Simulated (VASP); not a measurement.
Input of a VASP 6.6.1 run:

File INCAR:

```
SYSTEM = BaMn2As2
PREC = Accurate
ENCUT = 520
EDIFF = 1E-7
ISMEAR = 0
SIGMA = 0.02
LREAL = .FALSE.
LASPH = .TRUE.
NELM = 150
ALGO = Normal
ISIF = 2
LWAVE = .FALSE.
LCHARG = .FALSE.
ISPIN = 2
MAGMOM = 0 0 0 4 4
LORBIT = 11
LMAXMIX = 4
GGA = PS
KPAR = 2
```

KPOINTS

```
Automatic mesh
0
G
  10 10 10
  0 0 0
```

POSCAR

```
BaMn2As2
1.0
   -2.1318397545      2.1318397545      6.6904855244
    2.1318397545     -2.1318397545      6.6904855244
    2.1318397545      2.1318397545     -6.6904855244
Ba As Mn
1 2 2
Direct
    0.0000000000      0.0000000000      0.0000000000
    0.3619232800      0.3619232800      0.0000000000
    0.6380767200      0.6380767200      0.0000000000
    0.2500000000      0.7500000000      0.5000000000
    0.7500000000      0.2500000000      0.5000000000
```

The input KPOINTS_OPT:

```
path GXYSGZS1NPY1Z,XP
15
line-mode
reciprocal
 0.0000000000  0.0000000000  0.0000000000  G
-0.5000000000  0.5000000000  0.0000000000  X

-0.5000000000  0.5000000000  0.0000000000  X
-0.5000000000  0.5000000000 -0.0507649365  Y

-0.5000000000  0.5000000000 -0.0507649365  Y
-0.2753824682  0.2753824682 -0.2753824682  S

-0.2753824682  0.2753824682 -0.2753824682  S
 0.0000000000  0.0000000000  0.0000000000  G

 0.0000000000  0.0000000000  0.0000000000  G
 0.5000000000  0.5000000000 -0.5000000000  Z

 0.5000000000  0.5000000000 -0.5000000000  Z
 0.2753824682  0.7246175318 -0.7246175318  S1

 0.2753824682  0.7246175318 -0.7246175318  S1
 0.0000000000  0.5000000000 -0.5000000000  N

 0.0000000000  0.5000000000 -0.5000000000  N
-0.2500000000  0.7500000000 -0.2500000000  P

-0.2500000000  0.7500000000 -0.2500000000  P
 0.0507649365  0.9492350635 -0.5000000000  Y1

 0.0507649365  0.9492350635 -0.5000000000  Y1
 0.5000000000  0.5000000000 -0.5000000000  Z

-0.5000000000  0.5000000000  0.0000000000  X
-0.2500000000  0.7500000000 -0.2500000000  P
```

Potentials or basis: VASP PAW PBE potentials, release 64 (Ba_sv, As, Mn_pv).

Launch:

```bash
$ cat potpaw_PBE.64/Ba_sv/POTCAR potpaw_PBE.64/As/POTCAR potpaw_PBE.64/Mn_pv/POTCAR > POTCAR
$ mpirun -np 2 vasp_std > vasp.out
```

Question: Estimate the pressure.

Answer: -6.6 GPa.

Question: What does it give for the site moments?

Answer: Ba +0.04; As -0.07; Mn +3.63 μB.

Stress tensor (GPa, compression positive):
```
-6.43  0.00  0.00
 0.00 -6.43  0.00
 0.00  0.00 -7.08
```

Caveat: the PAW data sets were made with another functional, which shifts forces and pressure a little.

The PBEsol band structure behind this (5 atoms in its input) took 35 min (wall time) on 2 MPI ranks of Intel Xeon Platinum 8375C (Ice Lake). The host was shared with other jobs.
